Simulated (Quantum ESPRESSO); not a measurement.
# CrB2 (P6/mmm) in Quantum ESPRESSO: further runs, part 2 of 2

Quantum ESPRESSO 7.5. The steps go on from the part before.

## 3. Wannier functions, PBEsol, collinear spin, ferromagnetic start

Contents of pw.in:

```
&CONTROL
  calculation = 'scf'
  prefix = 'pwscf'
  outdir = './tmp'
  pseudo_dir = './pseudo'
  tprnfor = .true.
  tstress = .true.
  disk_io = 'low'
/
&SYSTEM
  ibrav = 0
  nat = 3
  ntyp = 2
  ecutwfc = 45
  ecutrho = 360
  nbnd = 19
  occupations = 'smearing'
  smearing = 'fd'
  degauss = 0.00367493
  nspin = 2
  starting_magnetization(1) = 0.2143
  starting_magnetization(2) = 0
/
&ELECTRONS
  conv_thr = 6d-10
  electron_maxstep = 120
  mixing_beta = 0.3
/
ATOMIC_SPECIES
Cr    51.9961 cr_pbesol_v1.5.uspp.F.UPF
B     10.8100 b_pbesol_v1.4.uspp.F.UPF
CELL_PARAMETERS angstrom
   2.9700000000    0.0000000000    0.0000000000
  -1.4850000000    2.5720954492    0.0000000000
   0.0000000000    0.0000000000    3.0700000000
ATOMIC_POSITIONS crystal
Cr     0.0000000000    0.0000000000    0.0000000000
B      0.6666666667    0.3333333333    0.5000000000
B      0.3333333333    0.6666666667    0.5000000000
K_POINTS automatic
8 8 7 0 0 0
```

Contents of nscf.in:

```
&CONTROL
  calculation = 'nscf'
  prefix = 'pwscf'
  outdir = './tmp'
  pseudo_dir = './pseudo'
  disk_io = 'low'
/
&SYSTEM
  ibrav = 0
  nat = 3
  ntyp = 2
  ecutwfc = 45
  ecutrho = 360
  nbnd = 32
  occupations = 'smearing'
  smearing = 'fd'
  degauss = 0.00367493
  nspin = 2
  starting_magnetization(1) = 0.2143
  starting_magnetization(2) = 0
  nosym = .true.
  noinv = .true.
/
&ELECTRONS
  conv_thr = 1d-09
  electron_maxstep = 120
  mixing_beta = 0.3
  diago_full_acc = .true.
/
ATOMIC_SPECIES
Cr    51.9961 cr_pbesol_v1.5.uspp.F.UPF
B     10.8100 b_pbesol_v1.4.uspp.F.UPF
CELL_PARAMETERS angstrom
   2.9700000000    0.0000000000    0.0000000000
  -1.4850000000    2.5720954492    0.0000000000
   0.0000000000    0.0000000000    3.0700000000
ATOMIC_POSITIONS crystal
Cr     0.0000000000    0.0000000000    0.0000000000
B      0.6666666667    0.3333333333    0.5000000000
B      0.3333333333    0.6666666667    0.5000000000
K_POINTS crystal
180
  0.00000000   0.00000000   0.00000000 5.55555556e-03
  0.00000000   0.00000000   0.20000000 5.55555556e-03
  0.00000000   0.00000000   0.40000000 5.55555556e-03
  0.00000000   0.00000000   0.60000000 5.55555556e-03
  0.00000000   0.00000000   0.80000000 5.55555556e-03
  0.00000000   0.16666667   0.00000000 5.55555556e-03
[... 172 lines left out ...]
  0.83333333   0.83333333   0.60000000 5.55555556e-03
  0.83333333   0.83333333   0.80000000 5.55555556e-03
```

Contents of pw2wan_up.in:

```
&INPUTPP
  prefix = 'pwscf'
  outdir = './tmp'
  seedname = 'w_up'
  write_mmn = .true.
  write_amn = .true.
  spin_component = 'up'
  scdm_proj = .true.
  scdm_entanglement = 'erfc'
  scdm_mu = 18.43
  scdm_sigma = 3
/
```

Contents of pw2wan_dn.in:

```
&INPUTPP
  prefix = 'pwscf'
  outdir = './tmp'
  seedname = 'w_dn'
  write_mmn = .true.
  write_amn = .true.
  spin_component = 'down'
  scdm_proj = .true.
  scdm_entanglement = 'erfc'
  scdm_mu = 19.43
  scdm_sigma = 3
/
```

Contents of bands.in:

```
&CONTROL
  calculation = 'bands'
  prefix = 'pwscf'
  outdir = './tmp'
  pseudo_dir = './pseudo'
  disk_io = 'low'
/
&SYSTEM
  ibrav = 0
  nat = 3
  ntyp = 2
  ecutwfc = 45
  ecutrho = 360
  nbnd = 32
  occupations = 'smearing'
  smearing = 'fd'
  degauss = 0.00367493
  nspin = 2
  starting_magnetization(1) = 0.2143
  starting_magnetization(2) = 0
/
&ELECTRONS
  conv_thr = 1d-08
  electron_maxstep = 120
  mixing_beta = 0.3
  diago_full_acc = .true.
/
ATOMIC_SPECIES
Cr    51.9961 cr_pbesol_v1.5.uspp.F.UPF
B     10.8100 b_pbesol_v1.4.uspp.F.UPF
CELL_PARAMETERS angstrom
   2.9700000000    0.0000000000    0.0000000000
  -1.4850000000    2.5720954492    0.0000000000
   0.0000000000    0.0000000000    3.0700000000
ATOMIC_POSITIONS crystal
Cr     0.0000000000    0.0000000000    0.0000000000
B      0.6666666667    0.3333333333    0.5000000000
B      0.3333333333    0.6666666667    0.5000000000
K_POINTS crystal
75
  0.00000000   0.00000000   0.00000000 1
  0.05555600   0.00000000   0.00000000 1
  0.11111100   0.00000000   0.00000000 1
  0.16666700   0.00000000   0.00000000 1
  0.22222200   0.00000000   0.00000000 1
  0.27777800   0.00000000   0.00000000 1
[... 67 lines left out ...]
  0.33333300   0.33333300   0.43750000 1
  0.33333300   0.33333300   0.50000000 1
```

Contents of w_up.win:

```
num_wann = 17
num_bands = 28
auto_projections = true
dis_num_iter = 0
num_iter = 0
conv_tol = 1.0d-8
conv_window = 4
num_print_cycles = 200
fermi_energy = 16.4332
bands_plot = true
write_hr = true
mp_grid = 6 6 5
exclude_bands = 1-4
spin = up
begin unit_cell_cart
ang
  2.9700000000   0.0000000000   0.0000000000
 -1.4850000000   2.5720954492   0.0000000000
  0.0000000000   0.0000000000   3.0700000000
end unit_cell_cart
begin atoms_frac
Cr   0.0000000000   0.0000000000   0.0000000000
B    0.6666666667   0.3333333333   0.5000000000
B    0.3333333333   0.6666666667   0.5000000000
end atoms_frac
begin kpoint_path
G   0.0000000000   0.0000000000   0.0000000000  M   0.5000000000   0.0000000000   0.0000000000
M   0.5000000000   0.0000000000   0.0000000000  K   0.3333333333   0.3333333333   0.0000000000
K   0.3333333333   0.3333333333   0.0000000000  G   0.0000000000   0.0000000000   0.0000000000
G   0.0000000000   0.0000000000   0.0000000000  A   0.0000000000   0.0000000000   0.5000000000
A   0.0000000000   0.0000000000   0.5000000000  L   0.5000000000   0.0000000000   0.5000000000
L   0.5000000000   0.0000000000   0.5000000000  H   0.3333333333   0.3333333333   0.5000000000
H   0.3333333333   0.3333333333   0.5000000000  A   0.0000000000   0.0000000000   0.5000000000
L   0.5000000000   0.0000000000   0.5000000000  M   0.5000000000   0.0000000000   0.0000000000
K   0.3333333333   0.3333333333   0.0000000000  H   0.3333333333   0.3333333333   0.5000000000
end kpoint_path
bands_num_points = 9
begin kpoints
  0.00000000   0.00000000   0.00000000
  0.00000000   0.00000000   0.20000000
  0.00000000   0.00000000   0.40000000
  0.00000000   0.00000000   0.60000000
  0.00000000   0.00000000   0.80000000
  0.00000000   0.16666667   0.00000000
[... 172 lines left out ...]
  0.83333333   0.83333333   0.60000000
  0.83333333   0.83333333   0.80000000
end kpoints
```

Contents of w_dn.win:

```
num_wann = 17
num_bands = 28
auto_projections = true
dis_num_iter = 0
num_iter = 0
conv_tol = 1.0d-8
conv_window = 4
num_print_cycles = 200
fermi_energy = 16.4332
bands_plot = true
write_hr = true
mp_grid = 6 6 5
exclude_bands = 1-4
spin = down
begin unit_cell_cart
ang
  2.9700000000   0.0000000000   0.0000000000
 -1.4850000000   2.5720954492   0.0000000000
  0.0000000000   0.0000000000   3.0700000000
end unit_cell_cart
begin atoms_frac
Cr   0.0000000000   0.0000000000   0.0000000000
B    0.6666666667   0.3333333333   0.5000000000
B    0.3333333333   0.6666666667   0.5000000000
end atoms_frac
begin kpoint_path
G   0.0000000000   0.0000000000   0.0000000000  M   0.5000000000   0.0000000000   0.0000000000
M   0.5000000000   0.0000000000   0.0000000000  K   0.3333333333   0.3333333333   0.0000000000
K   0.3333333333   0.3333333333   0.0000000000  G   0.0000000000   0.0000000000   0.0000000000
G   0.0000000000   0.0000000000   0.0000000000  A   0.0000000000   0.0000000000   0.5000000000
A   0.0000000000   0.0000000000   0.5000000000  L   0.5000000000   0.0000000000   0.5000000000
L   0.5000000000   0.0000000000   0.5000000000  H   0.3333333333   0.3333333333   0.5000000000
H   0.3333333333   0.3333333333   0.5000000000  A   0.0000000000   0.0000000000   0.5000000000
L   0.5000000000   0.0000000000   0.5000000000  M   0.5000000000   0.0000000000   0.0000000000
K   0.3333333333   0.3333333333   0.0000000000  H   0.3333333333   0.3333333333   0.5000000000
end kpoint_path
bands_num_points = 9
begin kpoints
  0.00000000   0.00000000   0.00000000
  0.00000000   0.00000000   0.20000000
  0.00000000   0.00000000   0.40000000
  0.00000000   0.00000000   0.60000000
  0.00000000   0.00000000   0.80000000
  0.00000000   0.16666667   0.00000000
[... 172 lines left out ...]
  0.83333333   0.83333333   0.60000000
  0.83333333   0.83333333   0.80000000
end kpoints
```

Potentials or basis: GBRV 1.5 PBEsol.

On the command line:

```sh
> OMP_NUM_THREADS=1 pw.x -in pw.in > pw.out
> OMP_NUM_THREADS=1 pw.x -in nscf.in > nscf.out
> wannier90.x -pp w_up
> OMP_NUM_THREADS=1 pw2wannier90.x -in pw2wan_up.in > pw2wan_up.out
> wannier90.x w_up
> wannier90.x -pp w_dn
> OMP_NUM_THREADS=1 pw2wannier90.x -in pw2wan_dn.in > pw2wan_dn.out
> wannier90.x w_dn
> OMP_NUM_THREADS=1 pw.x -in bands.in > bands.out
```

pw.out:

```text
This program is part of the open-source Quantum ESPRESSO suite
     for quantum simulation of materials; please cite
[... 9 lines left out ...]
     --------------------
     sticks:   dense  smooth     PW     G-vecs:    dense   smooth      PW
     Sum         769     379    121                18215     6391    1153

     Using Slab Decomposition

     bravais-lattice index     =            0
     lattice parameter (alat)  =       5.6125  a.u.
     unit-cell volume          =     158.2627 (a.u.)^3
     number of atoms/cell      =            3
     number of atomic types    =            2
     number of electrons       =        20.00
     number of Kohn-Sham states=           19
     kinetic-energy cutoff     =      45.0000  Ry
     charge density cutoff     =     360.0000  Ry
     scf convergence threshold =      6.0E-10
     mixing beta               =       0.3000
     number of iterations used =            8  plain     mixing
     Exchange-correlation= SLA  PW   PSX  PSC
[... 805 lines left out ...]
    12.3286  17.8856  18.4425  18.9707  19.4981  20.0235  22.6590  26.1033
    28.9048  30.1770  34.2189

     the Fermi energy is    16.4332 ev

!    total energy              =    -188.18435633 Ry
     estimated scf accuracy    <          2.2E-10 Ry
     smearing contrib. (-TS)   =      -0.00123489 Ry
     internal energy E=F+TS    =    -188.18312144 Ry

     The total energy is F=E-TS. E is the sum of the following terms:
     one-electron contribution =     -69.36700114 Ry
     hartree contribution      =      45.86054232 Ry
     xc contribution           =     -28.31067863 Ry
     ewald contribution        =    -136.36598398 Ry

     total magnetization       =     1.15 Bohr mag/cell
     absolute magnetization    =     1.24 Bohr mag/cell

     convergence has been achieved in  17 iterations

     negative rho (up, down):  1.517E-04 7.989E-04

     Forces acting on atoms (cartesian axes, Ry/au):

     atom    1 type  1   force =     0.00000000    0.00000000    0.00000000
     atom    2 type  2   force =     0.00000000    0.00000000    0.00000000
     atom    3 type  2   force =     0.00000000    0.00000000   -0.00000000

     Total force =     0.000000     Total SCF correction =     0.000000

     Computing stress (Cartesian axis) and pressure

     negative rho (up, down):  1.517E-04 7.989E-04
          total   stress  (Ry/bohr**3)                   (kbar)     P=     -111.29
  -0.00063400   0.00000000   0.00000000          -93.26        0.00        0.00
   0.00000000  -0.00063400   0.00000000            0.00      -93.26        0.00
  -0.00000000   0.00000000  -0.00100154           -0.00        0.00     -147.33

=------------------------------------------------------------------------------=
   JOB DONE.
=------------------------------------------------------------------------------=
```

nscf.out:

```text
This program is part of the open-source Quantum ESPRESSO suite
     for quantum simulation of materials; please cite
         "P. Giannozzi et al., J. Phys.:Condens. Matter 21 395502 (2009);
         "P. Giannozzi et al., J. Phys.:Condens. Matter 29 465901 (2017);
         "P. Giannozzi et al., J. Chem. Phys. 152 154105 (2020);
     in publications or presentations arising from this work. More details at

[... 101 lines left out ...]

     Number of k-points >= 100: set verbosity='high' to print the bands.

     the Fermi energy is    16.4992 ev
     (compare with:    16.4332 eV, computed in scf)

=------------------------------------------------------------------------------=
   JOB DONE.
=------------------------------------------------------------------------------=
```

w_up-pp.out:

```text
b_k Directions (Ang^-1)                          |
 |                           -----------------------                          |
 |            No.           x           y           z                         |
 |            ---        --------------------------------                     |
 |             1         0.000000    0.407138    0.000000                     |
 |             2         0.352592    0.203569    0.000000                     |
 |             3         0.352592   -0.203569    0.000000                     |
 |             4         0.000000    0.000000    0.409328                     |
 +----------------------------------------------------------------------------+

 *============================================================================*

 Starting a new Wannier90 calculation ...

 Exiting... w_up.nnkp written.
```

What came out:

| Item | Value |
| --- | --- |
| Free energy | -2560.3786 eV |
| Pressure | -11.1 GPa |
| Band gap on the k mesh | none (metal or under the smearing width) |
| Net moment | 1.15 μB per cell |
| Absolute moment | 1.24 μB per cell |
| Site moments | Cr +1.09; B -0.01 μB |
| Valence electrons inside the program's atomic spheres | Cr 11.81; B 1.33 |
| Total Wannier spread | 115.64 Å² over 34 functions |
| RMS miss of the Wannier bands | 0.025 eV |

Stress tensor (GPa, compression positive):
```
 -9.33   0.00   0.00
  0.00  -9.33   0.00
  0.00   0.00 -14.73
```

Levels at the corners of the path, in eV from the Fermi level:
Spin up:
| point | band 8 | band 9 | band 10 | band 11 | band 12 | band 13 | band 14 | band 15 |
| --- | --- | --- | --- | --- | --- | --- | --- | --- |
| Γ | -3.71 | -2.82 | -0.51 | -0.51 | 2.09 | 2.09 | 5.19 | 5.19 |
| M | -4.09 | -3.80 | -0.88 | -0.03 | 0.47 | 3.36 | 5.66 | 7.22 |
| K | -2.99 | -2.99 | -0.64 | -0.64 | -0.51 | 5.56 | 5.56 | 9.19 |
| Γ | -3.71 | -2.82 | -0.51 | -0.51 | 2.09 | 2.09 | 5.19 | 5.19 |
| A | -2.08 | -1.69 | -1.69 | -0.94 | -0.94 | -0.60 | 6.56 | 9.29 |
| L | -5.10 | -4.52 | -0.19 | 0.10 | 2.17 | 2.51 | 3.26 | 5.30 |
| H | -4.51 | -4.51 | -0.23 | 1.94 | 1.94 | 1.98 | 1.98 | 5.21 |
| A | -2.08 | -1.69 | -1.69 | -0.94 | -0.94 | -0.60 | 6.56 | 9.29 |
| L | -5.10 | -4.52 | -0.19 | 0.10 | 2.17 | 2.51 | 3.26 | 5.30 |
| M | -4.09 | -3.80 | -0.88 | -0.03 | 0.47 | 3.36 | 5.66 | 7.22 |
| K | -2.99 | -2.99 | -0.64 | -0.64 | -0.51 | 5.56 | 5.56 | 9.19 |
| H | -4.51 | -4.51 | -0.23 | 1.94 | 1.94 | 1.98 | 1.98 | 5.21 |
Spin down:
```csv
point,band 6,band 7,band 8,band 9,band 10,band 11,band 12,band 13
Γ,-3.46,-3.46,-2.79,-2.61,0.39,0.39,2.70,2.70
M,-10.30,-4.08,-3.71,-2.93,-0.02,1.07,1.82,3.37
K,-9.29,-8.36,-2.47,-2.47,0.25,0.25,0.89,5.95
Γ,-3.46,-3.46,-2.79,-2.61,0.39,0.39,2.70,2.70
A,-8.91,-1.40,-1.40,-0.98,-0.98,-0.74,-0.74,0.96
L,-8.44,-5.42,-4.65,-4.43,1.23,1.49,3.00,3.19
H,-9.12,-6.75,-4.21,-4.21,1.47,2.78,2.78,2.82
A,-8.91,-1.40,-1.40,-0.98,-0.98,-0.74,-0.74,0.96
L,-8.44,-5.42,-4.65,-4.43,1.23,1.49,3.00,3.19
M,-10.30,-4.08,-3.71,-2.93,-0.02,1.07,1.82,3.37
K,-9.29,-8.36,-2.47,-2.47,0.25,0.25,0.89,5.95
H,-9.12,-6.75,-4.21,-4.21,1.47,2.78,2.78,2.82
```

Spin up: Wannier functions:
| function | nearest atom | distance (Å) | spread (Å²) | on-site energy from the reference level (eV) |
| --- | --- | --- | --- | --- |
| 1 | 1 Cr | 0.01 | 0.69 | -0.35 |
| 2 | 1 Cr | 0.01 | 0.70 | -0.35 |
| 3 | 1 Cr | 0.01 | 0.94 | -0.33 |
| 4 | 1 Cr | 0.01 | 0.70 | -0.44 |
| 5 | 1 Cr | 0.00 | 0.65 | -0.64 |
| 6 | 3 B | 0.56 | 3.46 | 4.23 |
| 7 | 3 B | 0.60 | 3.33 | 2.39 |
| 8 | 2 B | 0.58 | 2.80 | 2.25 |
| 9 | 2 B | 0.41 | 2.63 | 3.21 |
| 10 | 2 B | 0.50 | 3.20 | 5.22 |
| 11 | 2 B | 0.40 | 3.62 | 6.23 |
| 12 | 3 B | 0.53 | 3.08 | 4.61 |
| 13 | 1 Cr | 0.13 | 4.65 | 5.89 |
| 14 | 3 B | 0.57 | 2.85 | 3.87 |
| 15 | 1 Cr | 1.51 | 7.39 | 12.09 |
| 16 | 3 B | 1.16 | 8.27 | 9.82 |
| 17 | 3 B | 1.14 | 9.37 | 9.73 |
Spin down: Wannier functions:
```csv
function,nearest atom,distance (Å),spread (Å²),on-site energy from the reference level (eV)
1,1 Cr,0.01,0.69,0.60
2,1 Cr,0.01,0.75,0.68
3,1 Cr,0.01,1.07,1.11
4,1 Cr,0.01,0.74,0.69
5,1 Cr,0.01,0.70,0.50
6,3 B,0.54,3.31,2.80
7,3 B,0.46,3.71,5.02
8,2 B,0.56,3.36,3.06
9,2 B,0.49,2.36,2.80
10,2 B,0.53,3.29,5.25
11,2 B,0.42,3.32,5.87
12,3 B,0.61,3.08,4.40
13,1 Cr,0.11,4.90,6.68
14,3 B,0.57,2.59,3.72
15,1 Cr,1.52,7.68,12.57
16,3 B,0.96,8.14,9.72
17,2 B,1.17,7.64,8.85
```

Parts of the spread (Å²): spin up: invariant 15.07, diagonal 6.108, off-diagonal 37.15, total 58.32; spin down: invariant 14.97, diagonal 4.981, off-diagonal 37.36, total 57.31. Against the direct bands the interpolation misses by 25 meV (root mean square) and 167 meV at most, for states up to 1 eV over the reference level.

Caveat: the k mesh is coarse; a cell with one magnetic atom can't hold antiferromagnetic order, which such compounds often take.
